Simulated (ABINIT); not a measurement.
SiC (Moissanite 3C):

```xyz
2
Lattice="0.0000 2.1790 2.1790 2.1790 0.0000 2.1790 2.1790 2.1790 0.0000" Properties=species:S:1:pos:R:3 pbc="T T T"
Si    0.0000    0.0000    0.0000
C     3.2685    3.2685    3.2685
```

Base run:

```yaml
Program: ABINIT 10.8.3 (patched build)
Functional: BP86
Potentials_or_basis: JTH PAW PBE v2.0
Cutoff: 544 eV
k_mesh: 10 × 10 × 10
Occupations: fermi-dirac, width 0.05 eV
Spin: no spin polarisation
```

Its results: band gap on the k mesh 1.44 eV, indirect (least direct gap 4.64 eV); pressure 4.1 GPa.

Task: After a change of settings the same cell gave: band gap on the k mesh 1.23 eV, indirect (least direct gap 4.47 eV); pressure -0.5 GPa. Which change was it?
A. functional from BP86 to SCAN; cutoff from 544 eV to 653 eV; fine-grid cutoff from 1088.46 eV to 1251.72 eV
B. functional from BP86 to r2SCAN; potentials or basis from JTH PAW PBE v2.0 to PseudoDojo NC SR PBE v0.4 stringent; cutoff from 544 eV to 1333 eV
C. functional from BP86 to BLYP
D. functional from BP86 to PBEsol; k mesh from 10 × 10 × 10 to 6 × 6 × 6

Result: D.

Caveats: the PAW data sets were made with another functional, which shifts forces and pressure a little.

Timing: 11 timed runs behind this (inputs of 2 atoms) took 8 s to 12 min of wall time each (median 67 s), on one thread of Arm Neoverse V1. For example: PBEsol single point, 8 s; BP86 band structure, 26 s; PBE band structure, 70 s; r2SCAN band structure, 12 min. Each time covers all that its run computed. The hosts were shared with other jobs.
